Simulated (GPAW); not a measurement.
The system is NbCo3.

```xyz
4
Lattice="3.6145 0.0000 0.0000 0.0000 3.6145 0.0000 0.0000 0.0000 3.6145" Properties=species:S:1:pos:R:3 pbc="T T T"
Nb    0.0000    0.0000    0.0000
Co    0.0000    1.8072    1.8072
Co    1.8072    0.0000    1.8072
Co    1.8072    1.8072    0.0000
```

The cell comes from a database or a generator and needn't be the stable form of this composition.

Program: GPAW 26.7.0. Alike in all runs: task band structure; level PBEsol+U; potentials or basis PAW data sets generated in the run's folder for this functional, pw; spin collinear, ferromagnetic start; cell as given; k mesh 7 × 7 × 7; cutoff (eV) 600; smearing fermi-dirac 0.05 eV.

Problem. Order these runs on this cell by their pressure, lowest first.
A. U Co d U = 8 eV
B. U Co d U = 3 eV
C. U Co d U = 4 eV
D. U Co d U = 1 eV
E. U Co d U = 6 eV

Solution. D (-3.7 GPa), B (-1.3 GPa), C (2.7 GPa), E (38.5 GPa), A (43.9 GPa).

Caveats: the U is typed as a test and isn't derived for this compound; the pressure on the cell as given is tens of GPa (some runs).

Cost: 5 timed runs behind this (PBEsol+U band structure; inputs of 4 atoms) needed 4.7 to 8.7 min of wall time each (median 5.1 min), on one thread of Arm Neoverse V1. The hosts were shared with other jobs, which can slow a run.
